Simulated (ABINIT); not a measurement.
# ZnS (F-43m) in ABINIT: further runs

The runs below take ZnS through equation of state, band structure, with LDA, PBE, PBEsol.

Everything below comes from runs of ABINIT 10.8.3 (patched build). Logs are shortened: lines on timing, memory, paths and dates and some standing lists are left out, and cuts for length are marked. The log counts tension as positive stress, the text compression.

**What was measured.**

“Electronic, vibrational, and thermodynamic properties of ZnS (zincblende and rocksalt structure)”, 2009, arxiv:0911.5022 quotes, for a bulk crystal of ZnS: bulk modulus 76.9 GPa; band gap 3.85 eV (direct) at 19 K.

How close the calculation comes is told below.

## 1. Starting point

It takes space group F-43m (No. 216, cubic). The conventional cell has a = 5.404 Å, b = 5.404 Å, c = 5.404 Å, α = 90.00°, β = 90.00°, γ = 90.00°. Zn (site symmetry -43m) has 4 S at 2.34 Å as nearest neighbours. S (site symmetry -43m) is surrounded by 4 Zn at 2.34 Å.

## 2. Equation of state, LDA

Input file run.abi:

```
# Datasets: one volume each
ndtset 7
getwfk -1
scalecart1 3*0.9795861087
scalecart2 3*0.9864848297
scalecart3 3*0.9932883884
scalecart4 3*1.0000000000
scalecart5 3*1.0066227096
scalecart6 3*1.0131594038
scalecart7 3*1.0196128224

# Pseudopotentials
pp_dirpath "./"
pseudos "Zn.hgh, S.hgh"

# Structure
acell 3.8212050455 3.8212050455 3.8212050455 Angstrom
rprim
     0.0000000000     0.7071067812     0.7071067812
     0.7071067812     0.0000000000     0.7071067812
     0.7071067812     0.7071067812     0.0000000000
ntypat 2
znucl 30 16
natom 2
typat 1 2
xred
     0.7500000000     0.7500000000     0.7500000000
     0.0000000000     0.0000000000     0.0000000000

# Plane-wave basis
ecut 28.0

# k points
kptopt 1
ngkpt 9 9 9
nshiftk 1
shiftk 0.0 0.0 0.0

# Exchange and correlation
ixc 7

# Bands and occupations
nband 8
occopt 3
tsmear 0.00183747

# SCF cycle
nstep 100
tolvrs 1.0e-10

# Output
iomode 3
prtwf 1
prtden 0
prteig 0
prtebands 0
enunit 2
```

Potentials or basis: HGH LDA.

The run is started by

```console
$ abinit run.abi > log 2>&1
```

run.abo:

```text
.Version 10.8.3 of ABINIT
 DATASET    1 : space group F-4 3 m (#216); Bravais cF (face-center cubic)
================================================================================
 Values of the parameters that define the memory need for DATASET  1.
     intxc =       0    ionmov =       0      iscf =       7    lmnmax =       6
     lnmax =       6     mgfft =      36  mpssoang =       3    mqgrid =    3001
     natom =       2  nloc_mem =       1    nspden =       1   nspinor =       1
    nsppol =       1      nsym =      24    n1xccc =       0    ntypat =       2
    occopt =       3   xclevel =       1
       mpw =        1795          nfft =       46656          nkpt =          35
================================================================================
================================================================================
[... 61 lines left out ...]
 DATASET    7 : space group F-4 3 m (#216); Bravais cF (face-center cubic)
================================================================================
 Values of the parameters that define the memory need for DATASET  7.
     intxc =       0    ionmov =       0      iscf =       7    lmnmax =       6
     lnmax =       6     mgfft =      36  mpssoang =       3    mqgrid =    3001
     natom =       2  nloc_mem =       1    nspden =       1   nspinor =       1
    nsppol =       1      nsym =      24    n1xccc =       0    ntypat =       2
    occopt =       3   xclevel =       1
       mpw =        2010          nfft =       46656          nkpt =          35
================================================================================
================================================================================

--------------------------------------------------------------------------------
------------- Echo of variables that govern the present computation ------------
--------------------------------------------------------------------------------
 -outvars: echo values of preprocessed input variables --------
            acell      7.2210310069E+00  7.2210310069E+00  7.2210310069E+00 Bohr
              amu      6.53900000E+01  3.20660000E+01
             ecut      2.80000000E+01 Hartree
           enunit           2
           getwfk          -1
              ixc           7
           jdtset        1    2    3    4    5    6    7
         kptrlatt        9    0    0      0    9    0      0    0    9
          kptrlen1     6.36625950E+01
          kptrlen2     6.41109379E+01
          kptrlen3     6.45530963E+01
          kptrlen4     6.49892791E+01
          kptrlen5     6.54196842E+01
          kptrlen6     6.58444992E+01
          kptrlen7     6.62639023E+01
            natom           2
            nband           8
           ndtset           7
            ngfft          36      36      36
             nkpt          35
            nstep         100
             nsym          24
           ntypat           2
           occopt           3
           prtden           0
        prtebands           0
           prteig           0
            rprim1     0.0000000000E+00  6.9267198023E-01  6.9267198023E-01
                       6.9267198023E-01  0.0000000000E+00  6.9267198023E-01
                       6.9267198023E-01  6.9267198023E-01  0.0000000000E+00
            rprim2     0.0000000000E+00  6.9755011263E-01  6.9755011263E-01
                       6.9755011263E-01  0.0000000000E+00  6.9755011263E-01
                       6.9755011263E-01  6.9755011263E-01  0.0000000000E+00
            rprim3     0.0000000000E+00  7.0236095512E-01  7.0236095512E-01
                       7.0236095512E-01  0.0000000000E+00  7.0236095512E-01
                       7.0236095512E-01  7.0236095512E-01  0.0000000000E+00
            rprim4     0.0000000000E+00  7.0710678120E-01  7.0710678120E-01
                       7.0710678120E-01  0.0000000000E+00  7.0710678120E-01
                       7.0710678120E-01  7.0710678120E-01  0.0000000000E+00
            rprim5     0.0000000000E+00  7.1178974407E-01  7.1178974407E-01
                       7.1178974407E-01  0.0000000000E+00  7.1178974407E-01
                       7.1178974407E-01  7.1178974407E-01  0.0000000000E+00
            rprim6     0.0000000000E+00  7.1641188486E-01  7.1641188486E-01
                       7.1641188486E-01  0.0000000000E+00  7.1641188486E-01
                       7.1641188486E-01  7.1641188486E-01  0.0000000000E+00
            rprim7     0.0000000000E+00  7.2097514092E-01  7.2097514092E-01
                       7.2097514092E-01  0.0000000000E+00  7.2097514092E-01
                       7.2097514092E-01  7.2097514092E-01  0.0000000000E+00
          spgroup         216
           tolvrs      1.00000000E-10
           tsmear      1.83747000E-03 Hartree
            typat      1  2
           xangst1     3.9702624986E+00  3.9702624986E+00  3.9702624986E+00
                       0.0000000000E+00  0.0000000000E+00  0.0000000000E+00
           xangst2     3.9982230148E+00  3.9982230148E+00  3.9982230148E+00
                       0.0000000000E+00  0.0000000000E+00  0.0000000000E+00
           xangst3     4.0257978382E+00  4.0257978382E+00  4.0257978382E+00
                       0.0000000000E+00  0.0000000000E+00  0.0000000000E+00
           xangst4     4.0530000000E+00  4.0530000000E+00  4.0530000000E+00
                       0.0000000000E+00  0.0000000000E+00  0.0000000000E+00
           xangst5     4.0798418421E+00  4.0798418421E+00  4.0798418421E+00
                       0.0000000000E+00  0.0000000000E+00  0.0000000000E+00
           xangst6     4.1063350636E+00  4.1063350636E+00  4.1063350636E+00
                       0.0000000000E+00  0.0000000000E+00  0.0000000000E+00
           xangst7     4.1324907692E+00  4.1324907692E+00  4.1324907692E+00
                       0.0000000000E+00  0.0000000000E+00  0.0000000000E+00
            xcart1     7.5027087703E+00  7.5027087703E+00  7.5027087703E+00
                       0.0000000000E+00  0.0000000000E+00  0.0000000000E+00
            xcart2     7.5555464883E+00  7.5555464883E+00  7.5555464883E+00
                       0.0000000000E+00  0.0000000000E+00  0.0000000000E+00
            xcart3     7.6076553525E+00  7.6076553525E+00  7.6076553525E+00
                       0.0000000000E+00  0.0000000000E+00  0.0000000000E+00
            xcart4     7.6590599884E+00  7.6590599884E+00  7.6590599884E+00
                       0.0000000000E+00  0.0000000000E+00  0.0000000000E+00
            xcart5     7.7097837185E+00  7.7097837185E+00  7.7097837185E+00
                       0.0000000000E+00  0.0000000000E+00  0.0000000000E+00
            xcart6     7.7598486515E+00  7.7598486515E+00  7.7598486515E+00
                       0.0000000000E+00  0.0000000000E+00  0.0000000000E+00
            xcart7     7.8092757717E+00  7.8092757717E+00  7.8092757717E+00
                       0.0000000000E+00  0.0000000000E+00  0.0000000000E+00
             xred      7.5000000000E-01  7.5000000000E-01  7.5000000000E-01
                       0.0000000000E+00  0.0000000000E+00  0.0000000000E+00
            znucl       30.00000   16.00000

================================================================================

 chkinp: Checking input parameters for consistency, jdtset=   1.

 chkinp: Checking input parameters for consistency, jdtset=   2.
[... 33 lines left out ...]
 getcut: wavevector=  0.0000  0.0000  0.0000  ngfft=  36  36  36
         ecut(hartree)=     28.000   => boxcut(ratio)=   2.13657

--- Pseudopotential description ------------------------------------------------
- pspini: atom type   1  psp file is ./Zn.hgh
    3    1    2    0      2001   0.00000      pspcod,pspxc,lmax,lloc,mmax,r2well

 pspatm : COMMENT -
  the projectors are not normalized,
  so that the KB energies are not consistent with
  definition in PRB44, 8503 (1991).
  However, this does not influence the results obtained hereafter.

- pspini: atom type   2  psp file is ./S.hgh
    3    1    1    0      2001   0.00000      pspcod,pspxc,lmax,lloc,mmax,r2well

 pspatm : COMMENT -
  the projectors are not normalized,
  so that the KB energies are not consistent with
  definition in PRB44, 8503 (1991).
  However, this does not influence the results obtained hereafter.

   2.46782528E+01                                ecore*ucvol(ha*bohr**3)
--------------------------------------------------------------------------------

================================================================================

--- !BeginCycle
iteration_state: {dtset: 1, }
solver: {iscf: 7, nstep: 100, nline: 4, wfoptalg: 0, }
tolerances: {tolvrs: 1.00E-10, }
...
[... 1051 lines left out ...]
-Cartesian components of stress tensor (GPa)         [Pressure= -1.7714E+01 GPa]
- sigma(1 1)=  1.77143256E+01  sigma(3 2)=  0.00000000E+00
- sigma(2 2)=  1.77143256E+01  sigma(3 1)=  0.00000000E+00
- sigma(3 3)=  1.77143256E+01  sigma(2 1)=  0.00000000E+00

== END DATASET(S) ==============================================================
================================================================================

 -outvars: echo values of variables after computation  --------
            acell      7.2210310069E+00  7.2210310069E+00  7.2210310069E+00 Bohr
           etotal1    -1.1452006832E+01
           etotal2    -1.1449496410E+01
           etotal3    -1.1446823384E+01
           etotal4    -1.1444008771E+01
           etotal5    -1.1441075247E+01
           etotal6    -1.1438040129E+01
           etotal7    -1.1434918119E+01
            fcart1    -0.0000000000E+00 -0.0000000000E+00 -0.0000000000E+00
                      -0.0000000000E+00 -0.0000000000E+00 -0.0000000000E+00
            fcart2    -0.0000000000E+00 -0.0000000000E+00 -0.0000000000E+00
                      -0.0000000000E+00 -0.0000000000E+00 -0.0000000000E+00
            fcart3    -0.0000000000E+00 -0.0000000000E+00 -0.0000000000E+00
                      -0.0000000000E+00 -0.0000000000E+00 -0.0000000000E+00
            fcart4    -0.0000000000E+00 -0.0000000000E+00 -0.0000000000E+00
                      -0.0000000000E+00 -0.0000000000E+00 -0.0000000000E+00
            fcart5    -0.0000000000E+00 -0.0000000000E+00 -0.0000000000E+00
                      -0.0000000000E+00 -0.0000000000E+00 -0.0000000000E+00
[... 38 lines left out ...]
                       0.0000000000E+00  0.0000000000E+00  0.0000000000E+00
           xangst1     3.9702624986E+00  3.9702624986E+00  3.9702624986E+00
                       0.0000000000E+00  0.0000000000E+00  0.0000000000E+00
           xangst2     3.9982230148E+00  3.9982230148E+00  3.9982230148E+00
                       0.0000000000E+00  0.0000000000E+00  0.0000000000E+00
           xangst3     4.0257978382E+00  4.0257978382E+00  4.0257978382E+00
                       0.0000000000E+00  0.0000000000E+00  0.0000000000E+00
           xangst4     4.0530000000E+00  4.0530000000E+00  4.0530000000E+00
                       0.0000000000E+00  0.0000000000E+00  0.0000000000E+00
           xangst5     4.0798418421E+00  4.0798418421E+00  4.0798418421E+00
                       0.0000000000E+00  0.0000000000E+00  0.0000000000E+00
           xangst6     4.1063350636E+00  4.1063350636E+00  4.1063350636E+00
                       0.0000000000E+00  0.0000000000E+00  0.0000000000E+00
           xangst7     4.1324907692E+00  4.1324907692E+00  4.1324907692E+00
                       0.0000000000E+00  0.0000000000E+00  0.0000000000E+00
             xred      7.5000000000E-01  7.5000000000E-01  7.5000000000E-01
                       0.0000000000E+00  0.0000000000E+00  0.0000000000E+00
 Calculation completed.
```

Wall time 57 s (1 thread of Intel Xeon 6975P-C (Granite Rapids), shared host); peak memory 0.11 GiB.

Results:

```
Equilibrium volume : outside the volumes run
```

Energy against volume, from the lowest point:
```tsv
volume (Å³/atom)	energy (meV/atom)
18.543	0.00
18.938	34.16
19.332	70.52
19.727	108.82
20.121	148.73
20.516	190.03
20.910	232.50
```

Caveat: HGH potentials are hard and often keep d shells in the core, so these values are rough.

## 3. Equation of state, PBE

run.abi: that of step 2 with these lines changed.

```diff
@@ -13,3 +13,3 @@
 pp_dirpath "./"
-pseudos "Zn.hgh, S.hgh"
+pseudos "Zn.GGA_PBE-JTH.xml, S.GGA_PBE-JTH.xml"
 
@@ -30,3 +30,4 @@
 # Plane-wave basis
-ecut 28.0
+ecut 15.0
+pawecutdg 30.0
 
@@ -39,8 +40,8 @@
 # Exchange and correlation
-ixc 7
+ixc 11
 
 # Bands and occupations
-nband 8
+nband 13
 occopt 3
-tsmear 0.00183747
+tsmear 0.05 eV
 
@@ -48,3 +49,3 @@
 nstep 100
-tolvrs 1.0e-10
+tolvrs 1.0e-9
```

Potentials or basis: JTH PAW PBE v2.0.

The run is started by

```console
$ abinit run.abi > log 2>&1
```

It took 1.7 min on 1 thread of Intel Xeon 6975P-C (Granite Rapids), shared host; peak memory 0.13 GiB.

The run converged. Its results:

```
Equilibrium volume                      : 20.16 Å³/atom
Bulk modulus                            : 70 GPa
Pressure derivative of the bulk modulus : 4.6
```

Energy against volume, from the lowest point:
| volume (Å³/atom) | energy (meV/atom) |
| --- | --- |
| 18.543 | 32.94 |
| 18.938 | 18.08 |
| 19.332 | 7.93 |
| 19.727 | 2.05 |
| 20.121 | 0.00 |
| 20.516 | 1.32 |
| 20.910 | 5.70 |

Caveat: the cutoff is too short for stress, so the log's stress isn't used; pressures at fixed basis lie under the slope of the energies.

## 4. Equation of state, LDA

run.abi: that of step 3 with these lines changed.

```diff
@@ -13,6 +13,6 @@
 pp_dirpath "./"
-pseudos "Zn.GGA_PBE-JTH.xml, S.GGA_PBE-JTH.xml"
+pseudos "Zn.LDA_PW-JTH.xml, S.LDA_PW-JTH.xml"
 
 # Structure
-acell 3.8212050455 3.8212050455 3.8212050455 Angstrom
+acell 7.2210310021 7.2210310021 7.2210310021
 rprim
@@ -40,3 +40,3 @@
 # Exchange and correlation
-ixc 11
+ixc 7
 
@@ -57,2 +57,2 @@
 prtebands 0
-enunit 2
+enunit 1
```

Potentials or basis: JTH PAW LDA v2.0.

The run is started by

```console
$ abinit run.abi > log 2>&1
```

Run time: 95 s. Hardware: 1 thread of Intel Xeon 6975P-C (Granite Rapids), shared host; peak memory 0.11 GiB.

It converged, with:

```
Equilibrium volume : 18.59 Å³/atom (rough: see the caveat)
Bulk modulus       : 88 GPa (rough)
```

Energy against volume, from the lowest point:
| volume (Å³/atom) | energy (meV/atom) |
| --- | --- |
| 18.543 | 0.00 |
| 18.938 | 1.76 |
| 19.332 | 7.60 |
| 19.727 | 17.14 |
| 20.121 | 29.98 |
| 20.516 | 45.65 |
| 20.910 | 63.96 |

Caveat: the cutoff is too short for stress, so the log's stress isn't used; pressures at fixed basis lie under the slope of the energies; the minimum lies near or beyond the end of the volumes run.

(Continued in part 2 of 2.)
